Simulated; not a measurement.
# ScAl3: the effect of functional

Crystal: ScAl3.

```
CELL_PARAMETERS angstrom
4.08781 0.00000 0.00000
0.00000 4.08781 0.00000
0.00000 0.00000 4.08781
ATOMIC_POSITIONS crystal
Sc 0.00000 0.00000 0.00000
Al 0.50000 0.50000 0.00000
Al 0.00000 0.50000 0.50000
Al 0.50000 0.00000 0.50000
```

The cell is a database's computed one.

Alike in all runs:

* Program: an electronic-structure code
* Task: band structure
* Potentials or basis: all-electron LAPW, scalar-relativistic
* Basis error allowed: 0.002 eV/atom
* k mesh: 7 × 7 × 7
* Occupations: fermi-dirac, width 0.05 eV
* Spin: no spin polarisation

```tsv
functional	cutoff	pressure (GPa)
PBEsol	164 eV (chosen from the basis error)	?
LDA	165 eV (chosen from the basis error)	-3.7
r2SCAN	164 eV (chosen from the basis error)	-0.1
```

**Question.** What does the run with functional PBEsol give?

**Answer.** Pressure -1.1 GPa.

Runs at the PBE level aren't shown here.

Run times: 3 timed runs behind this (inputs of 4 atoms) needed 22 to 36 s of wall time each, on 2 threads of Intel Xeon at 2.5 GHz (Skylake/Cascade Lake). The hosts were shared, so the times are rough. The program was a development build.
